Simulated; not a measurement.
# ZrPRu (P-62m): further runs

The runs below take ZrPRu through relaxation of cell and atoms, with PBEsol, PBEsol+U.

Everything below comes from runs of the program. Logs are shortened: lines on timing, memory, paths and dates and some standing lists are left out, and cuts for length are marked.

**1. The crystal as given**

It takes space group P-62m (No. 189, hexagonal). The conventional cell has a = 6.454 Å, b = 6.454 Å, c = 3.801 Å, α = 90.00°, β = 90.00°, γ = 120.00°. Ru (site symmetry m2m) has 4 P at 2.47 to 2.49 Å and 2 Ru at 2.73 Å as nearest neighbours. Zr (site symmetry m2m) is surrounded by 5 P at 2.68 to 2.72 Å and 6 Ru at 2.90 to 3.01 Å. P (site symmetry -62m) has 6 Ru at 2.47 Å and 3 Zr at 2.68 Å as nearest neighbours. P (site symmetry -6) has 3 Ru at 2.49 Å and 6 Zr at 2.72 Å as nearest neighbours.

The cell is a database's computed one.

**2. Relaxation of cell and atoms, PBEsol**

The input, input.yaml:

```yaml
crystal:
  lattice:
    - [6.4543810399, 0.0, 0.0]
    - [-3.22719052, 5.5896579463, 0.0]
    - [0.0, 0.0, 3.80104855]
  atoms:
    - { symbol: Ru, position: [0.0, 0.24439269, 0.5] }
    - { symbol: Ru, position: [0.24439269, 0.0, 0.5] }
    - { symbol: Ru, position: [0.75560731, 0.75560731, 0.5] }
    - { symbol: Zr, position: [0.0, 0.58407478, 0.0] }
    - { symbol: Zr, position: [0.58407478, 0.0, 0.0] }
    - { symbol: Zr, position: [0.41592522, 0.41592522, 0.0] }
    - { symbol: P, position: [0.0, 0.0, 0.0] }
    - { symbol: P, position: [0.3333333333, 0.6666666667, 0.5] }
    - { symbol: P, position: [0.6666666667, 0.3333333333, 0.5] }
hamiltonian:
  xc: pbesol
  pseudopotentials: { kind: paw }
kpoints:
  mp_grid: { grid: [5, 5, 7] }
scf:
  occupations: { method: fermi_dirac, width: 0.05 }
output:
  forces: true
  stress: true
  eigenvalues: true
relax:
  f_tol: 0.01
  max_steps: 40
  cell: { stress_tol: 0.05 }
```

Potentials or basis: built-in PAW.

Launch:

```console
> dft run input.yaml --threads 4 --pin off --max-ram 11264MiB --backend cpu --events-out ev --progress --plain --runs-dir out
```

The log of the run:

```text
Warning: RAYON_NUM_THREADS=4 ignored (pool sized by the plan → 4); use --threads N
Engine: dft, aarch64-unknown-linux-gnu
Pseudopotentials: kind: paw
Pseudopotential: Ru, paw, valence charge 16, recommended cutoff 420 eV (normal), Ru.paw
Pseudopotential: Zr, paw, valence charge 12, recommended cutoff 420 eV (normal), Zr.paw
Pseudopotential: P, paw, valence charge 5, recommended cutoff 420 eV (normal), P.paw
Functional definition: PBEsol
  exchange = pbesol_x
  correlation = pbesol_c
Crystal: 9 atoms, lattice volume = 137.133 Å³
Basis set: ecut = 420 eV, 2725 PW (Γ), exchange–correlation on 90×90×54 points (8 copies of the dense FFT grid, shifted against one another)
Bands: 60, of which v1, the nominal top of the filled ones, is band 50 counted from 1 (49 counted from 0)
Symmetry: 12 space group operations
Space group: P-62m (ITA 189), of the structure as read, at distance tolerance 5.2e-5 Å
k-points: 20 of 175 (time reversal used)
Non-local potential: Ru, projectors of the file, l = 0: 3, l = 1: 2, l = 2: 2, l = 3: 1
Non-local potential: Zr, projectors of the file, l = 0: 3, l = 1: 2, l = 2: 2, l = 3: 2
Non-local potential: P, projectors of the file, l = 0: 2, l = 1: 2, l = 2: 2
PAW form: soft (Blöchl's): semilocal exchange-correlation on the pseudo side does not see the compensation charge
PAW frozen core: Ru, regenerated for the run's functional, and the local potential with it (the file was generated under x = pbe(κ = 0.804, μ = 0.2195149727645171), c = pbe(β = 0.06672455060314922))
PAW frozen core: Zr, regenerated for the run's functional, and the local potential with it (the file was generated under x = pbe(κ = 0.804, μ = 0.2195149727645171), c = pbe(β = 0.06672455060314922))
PAW frozen core: P, regenerated for the run's functional, and the local potential with it (the file was generated under x = pbe(κ = 0.804, μ = 0.2195149727645171), c = pbe(β = 0.06672455060314922))
PAW one-centre angular grid: Ru, 590 points (default); XC on 64 Gauss nodes
[... 104 lines left out ...]
  E_ewald      = -9947.139712
  E_core_change = 1.395337  (= ΣΔE_core)
  E_smearing   = -0.056000  (= −TS)
  E_closure    = 0.000000  (closes the sum)
  Σ components = -32066.372581   (vs F -32066.372581, Δ=0.00e0)
--- Forces (eV/Å), atoms counted from 1 ---
  atom   1  Ru     0.00252359    -0.00437099    -0.00000000
  atom   2  Ru    -0.00504718    -0.00000000     0.00000000
  atom   3  Ru     0.00252359     0.00437099     0.00000000
  atom   4  Zr    -0.00043197     0.00074820    -0.00000000
  atom   5  Zr     0.00086394     0.00000000     0.00000000
  atom   6  Zr    -0.00043197    -0.00074820    -0.00000000
  atom   7  P      0.00000000     0.00000000     0.00000000
  atom   8  P     -0.00000000    -0.00000000     0.00000000
  atom   9  P     -0.00000000     0.00000000     0.00000000
  max |Σ_I F_I| component: 1.05e-16 eV/Å
--- Stress (GPa, compression-positive) ---
        0.009633       0.000000      -0.000000
        0.000000       0.009633       0.000000
        0.000000       0.000000      -0.021786
  P = ⅓ Tr σ = -0.0008 GPa (-0.008 kbar)
--- Band table (eV; the first three rows and the last of 20) ---
  k-point 0: bands = ["-54.2135", "-54.1725", "-54.1725", "-30.4498", "-30.4041", "-30.4041", "-24.6392", "-24.3968", "-24.3968", "-24.2223", "-24.2223", "-24.1741", "-24.1509", "-24.1009", "-24.1009", "-8.8898", "-8.6756", "-8.6756", "-8.5953", "-8.5304", "-8.5304", "-8.4738", "-8.3699", "-8.3699", "5.4830", "6.6449", "7.4666", "12.1058", "12.1058", "12.2225", "12.8107", "12.8107", "13.3544", "13.7469", "14.1643", "14.1643", "14.7977", "14.7977", "15.3552", "15.4781", "15.4781", "16.0922", "16.0922", "16.1146", "16.3010", "16.3010", "17.8352", "18.2331", "18.2331", "18.3850", "18.8324", "19.1590", "19.1590", "19.5886", "19.8465", "19.8465", "20.6269", "21.1251", "21.1251", "21.4678"]
  k-point 1: bands = ["-54.2134", "-54.1724", "-54.1724", "-30.4489", "-30.4024", "-30.4024", "-24.6388", "-24.3976", "-24.3976", "-24.2220", "-24.2220", "-24.1738", "-24.1531", "-24.1042", "-24.1042", "-8.8835", "-8.6708", "-8.6708", "-8.6307", "-8.5543", "-8.5543", "-8.4732", "-8.3680", "-8.3680", "5.6773", "6.7184", "7.3387", "12.1693", "12.2944", "12.2944", "12.9516", "12.9516", "13.5139", "13.5420", "13.9786", "13.9786", "14.7892", "14.7892", "15.1264", "15.1264", "15.1669", "15.8482", "16.0684", "16.0684", "16.8739", "16.8739", "17.9870", "18.2177", "18.3365", "18.3365", "18.9330", "19.0636", "19.0636", "19.8380", "19.8894", "19.8894", "20.2880", "20.7401", "20.7401", "21.1323"]
  k-point 2: bands = ["-54.2132", "-54.1722", "-54.1722", "-30.4468", "-30.3987", "-30.3987", "-24.6380", "-24.3993", "-24.3993", "-24.2212", "-24.2212", "-24.1731", "-24.1582", "-24.1115", "-24.1115", "-8.8691", "-8.7091", "-8.6602", "-8.6602", "-8.6074", "-8.6074", "-8.4719", "-8.3636", "-8.3636", "6.1561", "6.8973", "7.0720", "12.0566", "12.7184", "12.7184", "12.7903", "13.1620", "13.1620", "13.5548", "13.5548", "13.8567", "14.9410", "14.9410", "14.9445", "15.0864", "15.0864", "15.8415", "16.2103", "16.2103", "17.0704", "17.0704", "17.4726", "18.0966", "18.3388", "18.3388", "18.9717", "19.1631", "19.1631", "19.4131", "19.8928", "19.8928", "20.2789", "20.2789", "20.6588", "22.0700"]
  k-point 19: bands = ["-54.2129", "-54.1721", "-54.1720", "-30.4251", "-30.4152", "-30.3965", "-24.6360", "-24.4001", "-24.3983", "-24.2247", "-24.2231", "-24.1702", "-24.1679", "-24.1153", "-24.1139", "-8.7475", "-8.7170", "-8.6949", "-8.6681", "-8.6582", "-8.5838", "-8.4836", "-8.4741", "-8.4025", "6.6442", "6.9494", "7.0284", "11.2247", "12.2862", "12.4583", "13.1784", "13.2157", "13.4997", "13.5866", "13.7618", "13.9433", "15.1545", "15.4390", "15.4866", "15.6252", "15.7238", "15.9184", "15.9344", "16.2903", "16.3633", "16.7158", "16.8852", "16.9142", "17.5605", "17.5655", "18.9194", "19.6268", "20.1910", "20.3801", "20.4599", "20.7695", "20.7936", "21.3905", "21.3916", "21.6782"]
--- Relaxed structure (5 steps of the walk, 5 accepted, 1 SCFs on fresh bases) ---
  F+E_penalty+E_count = -32066.37258131 eV   max|allowed force component| = 5.047e-3 eV/Å   (the final SCF, on the basis selected at the relaxed cell)
  cell:  # Å, volume = 134.2147 Å³
    - [6.410400293881327, 2.8671012610788583e-11, -1.2052690580552501e-34]
    - [-3.205200146965493, 5.551569502914125, 1.6464281517081498e-34]
    - [-7.097948164453335e-35, 7.097948164453335e-35, 3.7713694178292645]
  atoms:
    - { symbol: Ru, position: [-1.3877787807814457e-17, 0.2442871022414658, 0.5] }
    - { symbol: Ru, position: [0.2442871022414658, 2.3941792057319084e-20, 0.5] }
    - { symbol: Ru, position: [0.7557128977585346, 0.7557128977585345, 0.5] }
    - { symbol: Zr, position: [1.1932085982325273e-70, 0.584042424894227, 0.0] }
    - { symbol: Zr, position: [0.584042424894227, 2.4043923013575247e-20, 0.0] }
    - { symbol: Zr, position: [0.4159575751057732, 0.4159575751057732, 0.0] }
    - { symbol: P, position: [5.5229829890245556e-21, 2.411101979419992e-20, 0.0] }
    - { symbol: P, position: [0.33333333333333337, 0.6666666666666669, 0.5] }
    - { symbol: P, position: [0.6666666666666667, 0.3333333333333333, 0.5] }
```

It took 25 s on 4 threads of Arm Neoverse V2, shared host; peak memory 0.56 GiB.

What came out:

- Free energy: -32066.3726 eV
- Relaxed volume: 14.91 Å³/atom
- Relaxed cell: a = 6.410 Å, b = 6.410 Å, c = 3.771 Å, α = 90.00°, β = 90.00°, γ = 120.00°
- Space group after relaxing (to 0.05 Å): P-62m (No. 189)
- Energy gained by relaxing: 4.9 meV/atom
- Ionic steps: 6
- Pressure after relaxing: 0.0 GPa
- Largest force after relaxing: 0.005 eV/Å
- Band gap on the k mesh: none (metal or under the smearing width)

Forces in eV/Å, atoms in the order of the input:
```
Ru   0.003 -0.004  0.000
Ru  -0.005  0.000  0.000
Ru   0.003  0.004  0.000
Zr   0.000  0.001  0.000
Zr   0.001  0.000  0.000
Zr   0.000 -0.001  0.000
P    0.000  0.000  0.000
P    0.000  0.000  0.000
P    0.000  0.000  0.000
```

The path:
```tsv
step	energy change (eV)	largest force (eV/Å)	volume (Å³)
1	0.0000	0.0591	137.13
2	-0.0089	0.0626	131.66
3	-0.0444	0.0305	134.30
4	-0.0446	0.0029	134.21
5	-0.0447	0.0050	134.21
6	-0.0439	0.0050	134.21
```

Final structure:
```
Ru Zr P
1.0
     6.41040    0.00000    0.00000
    -3.20520    5.55157    0.00000
     0.00000    0.00000    3.77137
Ru Zr P
3 3 3
Direct
  0.00000 0.24429 0.50000
  0.24429 0.00000 0.50000
  0.75571 0.75571 0.50000
  0.00000 0.58404 0.00000
  0.58404 0.00000 0.00000
  0.41596 0.41596 0.00000
  0.00000 0.00000 0.00000
  0.33333 0.66667 0.50000
  0.66667 0.33333 0.50000
```

Levels at points of the mesh, in eV from the Fermi level:
```
           k point  band 48  band 49  band 50  band 51  band 52  band 53
(0.00, 0.00, 0.00)    -0.12    -0.12     0.03     0.48     0.81     0.81
```

Caveat: the plane-wave basis is chosen anew once the cell has moved, so the energies of steps on either side of that aren't comparable; the PAW data sets come from PBE, with cores solved anew for the run's functional, which leaves a small shift of forces and pressure.

**3. Relaxation of cell and atoms, PBEsol+U**

Changes to input.yaml since step 2:

```diff
@@ -18,2 +18,6 @@
   pseudopotentials: { kind: paw }
+  hubbard:
+    sites:
+      - { species: Ru, l: d, u_eff: 1.0 }
+      - { species: Zr, l: d, u_eff: 1.0 }
 kpoints:
```

Potentials or basis: built-in PAW.

Launch:

```console
> dft run input.yaml --threads 4 --pin off --max-ram 11264MiB --backend cpu --events-out ev --progress --plain --runs-dir out
```

Wall time 29 s (4 threads of Arm Neoverse V2, shared host); peak memory 0.66 GiB.

It converged, with:

```
Free energy                            : -32060.3509 eV
Relaxed volume                         : 14.96 Å³/atom
Relaxed cell                           : a = 6.410 Å, b = 6.410 Å, c = 3.785 Å, α = 90.00°, β = 90.00°, γ = 120.00°
Space group after relaxing (to 0.05 Å) : P-62m (No. 189)
Energy gained by relaxing              : 3.6 meV/atom
Ionic steps                            : 6
Pressure after relaxing                : 0.0 GPa
Band gap on the k mesh                 : none (metal or under the smearing width)
```

Forces on the atoms (eV/Å):
```
Ru   0.001 -0.001  0.000
Ru  -0.001  0.000  0.000
Ru   0.001  0.001  0.000
Zr  -0.001  0.002  0.000
Zr   0.002  0.000  0.000
Zr  -0.001 -0.002  0.000
P    0.000  0.000  0.000
P    0.000  0.000  0.000
P    0.000  0.000  0.000
```

Step by step:
```csv
step,energy change (eV),largest force (eV/Å),volume (Å³)
1,0.0000,0.0365,137.13
2,-0.0072,0.0463,132.47
3,-0.0324,0.0596,134.71
4,-0.0326,0.0110,134.65
5,-0.0326,0.0020,134.65
6,-0.0320,0.0020,134.65
```

Final structure:
```
CELL_PARAMETERS angstrom
6.40958 0.00000 0.00000
-3.20479 5.55086 0.00000
0.00000 0.00000 3.78452
ATOMIC_POSITIONS crystal
Ru 0.00000 0.24495 0.50000
Ru 0.24495 0.00000 0.50000
Ru 0.75505 0.75505 0.50000
Zr 0.00000 0.58344 0.00000
Zr 0.58344 0.00000 0.00000
Zr 0.41656 0.41656 0.00000
P 0.00000 0.00000 0.00000
P 0.33333 0.66667 0.50000
P 0.66667 0.33333 0.50000
```

Levels at points of the mesh, in eV from the Fermi level:
| k point | band 47 | band 48 | band 49 | band 50 | band 51 | band 52 | band 53 | band 54 |
| --- | --- | --- | --- | --- | --- | --- | --- | --- |
| (0.00, 0.00, 0.00) | -0.56 | -0.07 | -0.07 | -0.04 | 0.53 | 0.86 | 0.86 | 1.26 |

Eigenvalues of the final occupation matrices:
```tsv
site	spin	trace	eigenvalues
site 1	1	3.74	0.63 0.76 0.76 0.79 0.80
site 2	1	3.74	0.63 0.76 0.76 0.79 0.80
site 3	1	3.74	0.63 0.76 0.76 0.79 0.80
site 4	1	1.59	0.23 0.29 0.31 0.37 0.39
site 5	1	1.59	0.23 0.29 0.31 0.37 0.39
site 6	1	1.59	0.23 0.29 0.31 0.37 0.39
```

Caveat: the plane-wave basis is chosen anew once the cell has moved, so the energies of steps on either side of that aren't comparable; U without spin polarisation on a metal has little footing; the PAW data sets come from PBE, with cores solved anew for the run's functional, which leaves a small shift of forces and pressure; the U is typed as a test and isn't derived for this compound.

**4. Relaxation of cell and atoms, PBEsol+U**

Changes to input.yaml since step 3:

```diff
@@ -20,4 +20,4 @@
     sites:
-      - { species: Ru, l: d, u_eff: 1.0 }
-      - { species: Zr, l: d, u_eff: 1.0 }
+      - { species: Ru, l: d, u_eff: 2.0 }
+      - { species: Zr, l: d, u_eff: 2.0 }
 kpoints:
```

Launch:

```console
> dft run input.yaml --threads 4 --pin off --max-ram 11264MiB --backend cpu --events-out ev --progress --plain --runs-dir out
```

Run time: 33 s. Hardware: 4 threads of Arm Neoverse V2, shared host; peak memory 0.66 GiB.

It converged, with:

| Property | Result |
| --- | --- |
| Free energy | -32054.4210 eV |
| Relaxed volume | 15.02 Å³/atom |
| Relaxed cell | a = 6.408 Å, b = 6.408 Å, c = 3.800 Å, α = 90.00°, β = 90.00°, γ = 120.00° |
| Space group after relaxing (to 0.05 Å) | P-62m (No. 189) |
| Energy gained by relaxing | 2.7 meV/atom |
| Ionic steps | 7 |
| Pressure after relaxing | 0.0 GPa |
| Largest force after relaxing | 0.007 eV/Å |
| Band gap on the k mesh | none (metal or under the smearing width) |

Forces in eV/Å, atoms in the order of the input:
```
Ru   0.001 -0.002  0.000
Ru  -0.002  0.000  0.000
Ru   0.001  0.002  0.000
Zr  -0.003  0.006  0.000
Zr   0.007  0.000  0.000
Zr  -0.003 -0.006  0.000
P    0.000  0.000  0.000
P    0.000  0.000  0.000
P    0.000  0.000  0.000
```

Step by step:
| step | energy change (eV) | largest force (eV/Å) | volume (Å³) |
| --- | --- | --- | --- |
| 1 | 0.0000 | 0.1480 | 137.13 |
| 2 | -0.0078 | 0.0646 | 133.41 |
| 3 | -0.0240 | 0.0864 | 135.14 |
| 4 | -0.0243 | 0.0050 | 135.17 |
| 5 | -0.0246 | 0.0058 | 135.12 |
| 6 | -0.0246 | 0.0068 | 135.16 |
| 7 | -0.0241 | 0.0068 | 135.16 |

Final structure:
```
Ru Zr P
1.0
     6.40823    0.00000    0.00000
    -3.20411    5.54969    0.00000
     0.00000    0.00000    3.80041
Ru Zr P
3 3 3
Direct
  0.00000 0.24582 0.50000
  0.24582 0.00000 0.50000
  0.75418 0.75418 0.50000
  0.00000 0.58263 0.00000
  0.58263 0.00000 0.00000
  0.41737 0.41737 0.00000
  0.00000 0.00000 0.00000
  0.33333 0.66667 0.50000
  0.66667 0.33333 0.50000
```

Levels at points of the mesh, in eV from the Fermi level:
```
           k point  band 46  band 47  band 48  band 49  band 50  band 51  band 52  band 53  band 54  band 55
(0.00, 0.00, 0.00)    -2.02    -0.61    -0.12    -0.01    -0.01     0.60     0.91     0.91     1.28     1.46
```

Eigenvalues of the final occupation matrices:
```csv
site,spin,trace,eigenvalues
site 1,1,3.77,0.63 0.76 0.77 0.80 0.81
site 2,1,3.77,0.63 0.76 0.77 0.80 0.81
site 3,1,3.77,0.63 0.76 0.77 0.80 0.81
site 4,1,1.56,0.22 0.28 0.30 0.37 0.39
site 5,1,1.56,0.22 0.28 0.30 0.37 0.39
site 6,1,1.56,0.22 0.28 0.30 0.37 0.39
```

Caveat: the plane-wave basis is chosen anew once the cell has moved, so the energies of steps on either side of that aren't comparable; U without spin polarisation on a metal has little footing; the PAW data sets come from PBE, with cores solved anew for the run's functional, which leaves a small shift of forces and pressure; the U is typed as a test and isn't derived for this compound.

**5. Summary**

```tsv
level	U	hubbard projectors	double counting	gap on the mesh (eV)	pressure (GPa)	relaxed volume (Å³/atom)	largest force (eV/Å)
PBEsol	-	-	-	none	0.0	14.91	0.01
PBEsol+U	Ru d U = 1 eV, Zr d U = 1 eV	ortho-atomic (the default)	fll (the default)	none	0.0	14.96	-
PBEsol+U	Ru d U = 2 eV, Zr d U = 2 eV	ortho-atomic (the default)	fll (the default)	none	0.0	15.02	0.01
```

Alike in all rows: task relaxation of cell and atoms; potentials or basis built-in PAW; no spin polarisation; cell relaxed; k mesh 5 × 5 × 7; cutoff (eV) 420; smearing fermi-dirac 0.05 eV.

Caveats: the plane-wave basis is chosen anew once the cell has moved, so the energies of steps on either side of that aren't comparable; the PAW data sets come from PBE, with cores solved anew for the run's functional, which leaves a small shift of forces and pressure; U without spin polarisation on a metal has little footing (some runs); the U is typed as a test and isn't derived for this compound (some runs).

Total energies depend on the potentials used, so only differences within one code and one set of settings carry meaning.
